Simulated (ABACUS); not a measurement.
# SiC (Moissanite 3C) (F-43m) in ABACUS: further runs

The runs below take SiC (Moissanite 3C) through single point, relaxation of cell and atoms, with rPW86PBE, B86bPBE.

Everything below comes from runs of ABACUS 3.10.1. Logs are shortened: lines on timing, memory, paths and dates and some standing lists are left out, and cuts for length are marked.

**What was measured.**

“Insight into the structural, elastic and electronic properties of a new orthorhombic 6O-SiC polytype”, 2020, pmc:7200658 quotes, for a bulk crystal of SiC: band gap 2.4 eV (indirect).

How close the calculation comes is told below.

**1. Starting point**

The structure is cubic, space group F-43m (No. 216). Conventional cell: a = 4.358 Å, b = 4.358 Å, c = 4.358 Å, α = 90.00°, β = 90.00°, γ = 90.00°. Si (site symmetry -43m) has 4 C at 1.89 Å as nearest neighbours. C (site symmetry -43m) has 4 Si at 1.89 Å as nearest neighbours.

**2. Single point, rPW86PBE**

The input, run_abacus.py:

```python
"""ABACUS run from a structure file: ASE reads it, the script writes STRU, KPT and INPUT."""
import re
import subprocess
import spglib
from ase import Atoms
from ase.io import read
from ase.units import Bohr

atoms = read("SiC.cif")
cell, frac, numbers = spglib.standardize_cell((atoms.cell[:], atoms.get_scaled_positions(), atoms.numbers), to_primitive=True, symprec=1e-4)
atoms = Atoms(numbers=numbers, cell=cell, scaled_positions=frac, pbc=True)  # the primitive cell
atoms = atoms[(-atoms.numbers).argsort(kind="stable")]  # ABACUS lists atoms element by element
pseudo = {'Si': 'Si.upf', 'C': 'C.upf'}
orbital = {}
magmoms = None
kmesh = [8, 8, 8]
params = {
    'suffix': 'SiC',
    'calculation': 'scf',
    'basis_type': 'pw',
    'pseudo_dir': './',
    'symmetry': 1,
    'dft_functional': 'GGA_X_RPW86+GGA_C_PBE',
    'ecutwfc': 82,
    'pseudo_rcut': 10,
    'nspin': 1,
    'nbands': 14,
    'ks_solver': 'dav',
    'smearing_method': 'fd',
    'smearing_sigma': 0.00367493,
    'scf_thr': 1e-08,
    'scf_nmax': 100,
    'mixing_type': 'broyden',
    'mixing_beta': 0.7,
    'cal_force': 1,
    'cal_stress': 1,
    'out_chg': 1,
    'kpar': 4,
}

symbols = atoms.get_chemical_symbols()
elements = list(dict.fromkeys(symbols))
lines = ["ATOMIC_SPECIES"] + [f"{e} {atoms.get_masses()[symbols.index(e)]:.4f} {pseudo[e]}" for e in elements]
if orbital:
    lines += ["", "NUMERICAL_ORBITAL"] + [orbital[e] for e in elements]
lines += ["", "LATTICE_CONSTANT", f"{1 / Bohr:.10f}", "", "LATTICE_VECTORS"]
lines += [" ".join(f"{x:.10f}" for x in v) for v in atoms.cell]
lines += ["", "ATOMIC_POSITIONS", "Direct"]
for e in elements:
    lines += ["", e, "0.0", str(symbols.count(e))]
    for i, p in enumerate(atoms.get_scaled_positions(wrap=False)):
        if symbols[i] == e:
            mag = "" if magmoms is None else " mag " + " ".join(str(x) for x in (magmoms[i] if isinstance(magmoms[i], list) else [magmoms[i]]))
            lines.append(" ".join(f"{x:.10f}" for x in p) + " 1 1 1" + mag)
open("STRU", "w").write("\n".join(lines) + "\n")
open("KPT", "w").write("K_POINTS\n0\nGamma\n%d %d %d 0 0 0\n" % tuple(kmesh))
open("INPUT", "w").write("INPUT_PARAMETERS\n" + "".join(f"{k:<20s}{v}\n" for k, v in params.items()))

done = subprocess.run(['mpirun', '-np', '4', 'abacus'])
if done.returncode:
    raise SystemExit(done.returncode)
log = open("OUT.SiC/running_scf.log").read()
print("final energy (eV):", re.findall(r"FINAL_ETOT_IS (\S+)", log))
```

The input, SiC.cif:

```cif
data_SiC
_cell_length_a 4.35800000
_cell_length_b 4.35800000
_cell_length_c 4.35800000
_cell_angle_alpha 90.00000000
_cell_angle_beta 90.00000000
_cell_angle_gamma 90.00000000
_space_group_name_H-M_alt 'F-43m'
_space_group_name_Hall 'F -4 2 3'
_space_group_IT_number 216
loop_
_space_group_symop_operation_xyz
'x,y,z'
'y,-x,-z'
'-x,-y,z'
'-y,x,-z'
'x,-y,-z'
'y,x,z'
'-x,y,-z'
'-y,-x,z'
'z,x,y'
'-z,y,-x'
'z,-x,-y'
'-z,-y,x'
'-z,x,-y'
'z,y,x'
'-z,-x,y'
'z,-y,-x'
'y,z,x'
'-x,-z,y'
'-y,z,-x'
'x,-z,-y'
'-y,-z,x'
'x,z,y'
'y,-z,-x'
'-x,z,-y'
'x,y+1/2,z+1/2'
'y,-x+1/2,-z+1/2'
'-x,-y+1/2,z+1/2'
'-y,x+1/2,-z+1/2'
'x,-y+1/2,-z+1/2'
'y,x+1/2,z+1/2'
'-x,y+1/2,-z+1/2'
'-y,-x+1/2,z+1/2'
'z,x+1/2,y+1/2'
'-z,y+1/2,-x+1/2'
'z,-x+1/2,-y+1/2'
'-z,-y+1/2,x+1/2'
'-z,x+1/2,-y+1/2'
'z,y+1/2,x+1/2'
'-z,-x+1/2,y+1/2'
'z,-y+1/2,-x+1/2'
'y,z+1/2,x+1/2'
'-x,-z+1/2,y+1/2'
'-y,z+1/2,-x+1/2'
'x,-z+1/2,-y+1/2'
'-y,-z+1/2,x+1/2'
'x,z+1/2,y+1/2'
'y,-z+1/2,-x+1/2'
'-x,z+1/2,-y+1/2'
'x+1/2,y,z+1/2'
'y+1/2,-x,-z+1/2'
'-x+1/2,-y,z+1/2'
'-y+1/2,x,-z+1/2'
'x+1/2,-y,-z+1/2'
'y+1/2,x,z+1/2'
'-x+1/2,y,-z+1/2'
'-y+1/2,-x,z+1/2'
'z+1/2,x,y+1/2'
'-z+1/2,y,-x+1/2'
'z+1/2,-x,-y+1/2'
'-z+1/2,-y,x+1/2'
'-z+1/2,x,-y+1/2'
'z+1/2,y,x+1/2'
'-z+1/2,-x,y+1/2'
'z+1/2,-y,-x+1/2'
'y+1/2,z,x+1/2'
'-x+1/2,-z,y+1/2'
'-y+1/2,z,-x+1/2'
'x+1/2,-z,-y+1/2'
'-y+1/2,-z,x+1/2'
'x+1/2,z,y+1/2'
'y+1/2,-z,-x+1/2'
'-x+1/2,z,-y+1/2'
'x+1/2,y+1/2,z'
'y+1/2,-x+1/2,-z'
'-x+1/2,-y+1/2,z'
'-y+1/2,x+1/2,-z'
'x+1/2,-y+1/2,-z'
'y+1/2,x+1/2,z'
'-x+1/2,y+1/2,-z'
'-y+1/2,-x+1/2,z'
'z+1/2,x+1/2,y'
'-z+1/2,y+1/2,-x'
'z+1/2,-x+1/2,-y'
'-z+1/2,-y+1/2,x'
'-z+1/2,x+1/2,-y'
'z+1/2,y+1/2,x'
'-z+1/2,-x+1/2,y'
'z+1/2,-y+1/2,-x'
'y+1/2,z+1/2,x'
'-x+1/2,-z+1/2,y'
'-y+1/2,z+1/2,-x'
'x+1/2,-z+1/2,-y'
'-y+1/2,-z+1/2,x'
'x+1/2,z+1/2,y'
'y+1/2,-z+1/2,-x'
'-x+1/2,z+1/2,-y'
loop_
_atom_site_label
_atom_site_type_symbol
_atom_site_symmetry_multiplicity
_atom_site_Wyckoff_symbol
_atom_site_fract_x
_atom_site_fract_y
_atom_site_fract_z
_atom_site_occupancy
Si1 Si 4 a 0.0000000000 0.0000000000 0.0000000000 1
C1 C 4 c 0.2500000000 0.2500000000 0.2500000000 1
```

Potentials or basis: PseudoDojo NC SR 0.5 PBE stringent, plane waves.

Started as:

```console
OMP_NUM_THREADS=1 python run_abacus.py > log
```

running log:

```text
ABACUS v3.10.1

               Atomic-orbital Based Ab-initio Computation at UStc

 ------------------------------------------------------------------------------------

 READING GENERAL INFORMATION
                           global_out_dir = OUT.SiC/
                           global_in_card = INPUT
                               pseudo_dir = ./
                              orbital_dir =
                                    DSIZE = 4
                                    GSIZE = 1

 READING UNITCELL INFORMATION
                                    ntype = 2
                  lattice constant (Bohr) = 1.88973
              lattice constant (Angstrom) = 1

 READING ATOM TYPE 1
                               atom label = Si
                      L=0, number of zeta = 1
                      L=1, number of zeta = 1
                      L=2, number of zeta = 1
             number of atom for this type = 1

 READING ATOM TYPE 2
                               atom label = C
                      L=0, number of zeta = 1
                      L=1, number of zeta = 1
                      L=2, number of zeta = 1
             number of atom for this type = 1

                        TOTAL ATOM NUMBER = 2
DIRECT COORDINATES
    atom                   x                   y                   z     mag                  vx                  vy                  vz
taud_Si1            0.0000000000        0.0000000000        0.0000000000  0.0000        0.0000000000        0.0000000000        0.0000000000
taud_C1            0.2500000000        0.2500000000        0.2500000000  0.0000        0.0000000000        0.0000000000        0.0000000000

                          Volume (Bohr^3) = 139.636
                             Volume (A^3) = 20.6919

 Lattice vectors: (Cartesian coordinate: in unit of a_0)
                   +0              +2.179              +2.179
               +2.179                  +0              +2.179
               +2.179              +2.179                  +0
 Reciprocal vectors: (Cartesian coordinate: in unit of 2 pi/a_0)
            -0.229463           +0.229463           +0.229463
            +0.229463           -0.229463           +0.229463
            +0.229463           +0.229463           -0.229463
 The esolver type has been set to : ksdft_pw

                PAO radial cut off (Bohr) = 10

 Read in pseudopotential file is Si.upf
                     pseudopotential type = NC
          exchange-correlation functional = PBE
                 nonlocal core correction = 1
                        valence electrons = 4
                                     lmax = 2
                           number of zeta = 2
                     number of projectors = 6
                           L of projector = 0
                           L of projector = 0
                           L of projector = 1
                           L of projector = 1
                           L of projector = 2
                           L of projector = 2
 XC functional updated to : GGA_X_RPW86+GGA_C_PBE
          exchange-correlation functional = GGA_X_RPW86+GGA_C_PBE
                PAO radial cut off (Bohr) = 10

 Read in pseudopotential file is C.upf
                     pseudopotential type = NC
          exchange-correlation functional = PBE
                 nonlocal core correction = 1
                        valence electrons = 4
                                     lmax = 1
                           number of zeta = 2
                     number of projectors = 4
                           L of projector = 0
                           L of projector = 0
                           L of projector = 1
                           L of projector = 1
 XC functional updated to : GGA_X_RPW86+GGA_C_PBE
[... 155 lines left out ...]
 --------------- sum -------------------
        1            211           2109

 SETUP NONLOCAL PSEUDOPOTENTIALS IN PLANE WAVE BASIS
 Si non-local projectors:
 projector 1 L=0
 projector 2 L=0
 projector 3 L=1
 projector 4 L=1
 projector 5 L=2
 projector 6 L=2
 C non-local projectors:
 projector 1 L=0
 projector 2 L=0
 projector 3 L=1
 projector 4 L=1
      TOTAL NUMBER OF NONLOCAL PROJECTORS = 26

 Init Non-Local PseudoPotential table :
 Init Non-Local-Pseudopotential done.

                                     npwx = 1807

 Make real space PAO into reciprocal space.
       max mesh points in Pseudopotential = 1001
     dq(describe PAO in reciprocal space) = 0.01
                                    max q = 1091

 number of pseudo atomic orbitals for Si is 2
WARNING: norm of atomic wavefunction # 2 of atomic type Si is 0.999847, renormalized

 number of pseudo atomic orbitals for C is 2
WARNING: norm of atomic wavefunction # 2 of atomic type C is 0.999989, renormalized

 -------------------------------------------
 SELF-CONSISTENT
 -------------------------------------------
                                 init_chg = atomic

 PW ALGORITHM --------------- ION=   1  ELEC=   1--------------------------------

 Density error is 0.474562117858
                          Error Threshold = 0.01
----------------------------------------------------------
     Energy           Rydberg                 eV
----------------------------------------------------------
 E_KohnSham     -20.4397721238       -278.0973667048
 E_Harris       -19.3457942654       -263.2130343452
 E_Fermi        0.7096577505         9.6553890361
----------------------------------------------------------
[... 63 lines left out ...]
 Density error is 3.20119918262e-09
                          Error Threshold = 1.25319750287e-10
----------------------------------------------------------
     Energy           Rydberg                 eV
----------------------------------------------------------
 E_KohnSham     -20.5849376750       -280.0724453546
 E_KS(sigma->0) -20.5849376749       -280.0724453539
 E_Harris       -20.5848552870       -280.0713244091
 E_band         2.2141073710         30.1244762289
 E_one_elec     5.5775889995         75.8869914959
 E_Hartree      2.3964035726         32.6047432946
 E_xc           -7.6277084908        -103.7802981574
 E_Ewald        -20.9312217562       -284.7838819862
 E_entropy(-TS) -0.0000000001        -0.0000000015
 E_descf        0.0000000000         0.0000000000
 E_exx          0.0000000000         0.0000000000
 E_Fermi        0.7672324409         10.4387328864
----------------------------------------------------------

 charge density convergence is achieved
 final etot is -280.07244535 eV
 EFERMI = 10.438732886 eV

 STATE ENERGY(eV) AND OCCUPATIONS    NSPIN == 1
 1/8 kpoint (Cartesian) = 0.0000 0.0000 0.0000 (1807 pws)
       1       -5.70625     0.00390625
       2        9.60633     0.00390625
       3        9.60633     0.00390625
       4        9.60633     0.00390625
       5        16.0436    8.10217e-52
       6        17.0040    3.68522e-60
       7        17.0040    3.68522e-60
       8        17.0040    3.68522e-60
       9        24.2207        0.00000
      10        24.2207        0.00000
      11        26.3238        0.00000
      12        27.1858        0.00000
      13        27.1858        0.00000
      14        27.1858        0.00000
[... 66 lines left out ...]
       1       -5.30269      0.0234375
       2        8.50952      0.0234375
       3        8.92250      0.0234375
       4        8.92250      0.0234375
       5        15.9379    4.02515e-50
       6        16.9747    3.97315e-59
       7        18.0510    1.78203e-68
       8        18.0510    1.78203e-68
       9        21.3281        0.00000
      10        24.6769        0.00000
      11        27.8245        0.00000
      12        27.9915        0.00000
      13        27.9915        0.00000
      14        29.4216        0.00000

[... levels at 2 further k points ...]

------------------------------------------------------------------------------------------
 TOTAL-FORCE (eV/Angstrom)
------------------------------------------------------------------------------------------
                       Si1         0.0000000000         0.0000000000         0.0000000000
                        C1         0.0000000000         0.0000000000         0.0000000000
------------------------------------------------------------------------------------------

----------------------------------------------------------------
 TOTAL-STRESS (KBAR)
----------------------------------------------------------------
        88.2666752776         0.0000000000         0.0000000000
         0.0000000000        88.2666752776        -0.0000000000
         0.0000000000        -0.0000000000        88.2666752776
----------------------------------------------------------------
 TOTAL-PRESSURE: 88.266675 KBAR

 --------------------------------------------
 !FINAL_ETOT_IS -280.0724453546190489 eV
 --------------------------------------------
```

It took 5.6 s on 4 MPI ranks of Intel Xeon Platinum 8259CL at 2.50GHz (Skylake/Cascade Lake), shared host; peak memory 0.36 GiB.

Results:

```
Free energy            : -280.0724 eV
Pressure               : 8.8 GPa
Band gap on the k mesh : 1.65 eV, indirect (least direct gap 4.80 eV)
```

Levels at points of the mesh, in eV from the valence-band top:
| k point | band 1 | band 2 | band 3 | band 4 | band 5 | band 6 | band 7 | band 8 |
| --- | --- | --- | --- | --- | --- | --- | --- | --- |
| (0.00, 0.00, 0.00) | -15.31 | 0.00 | 0.00 | 0.00 | 6.44 | 7.40 | 7.40 | 7.40 |
| (0.50, 0.50, 0.50) | -11.79 | -8.42 | -1.05 | -1.05 | 5.57 | 7.39 | 7.39 | 10.34 |
| (0.50, 0.50, 0.00) | -10.34 | -7.74 | -3.15 | -3.15 | 1.65 | 4.50 | 14.12 | 14.12 |

Caveat: the potentials were made for another functional, which shifts forces and pressure.

(Continued in part 2 of 2.)
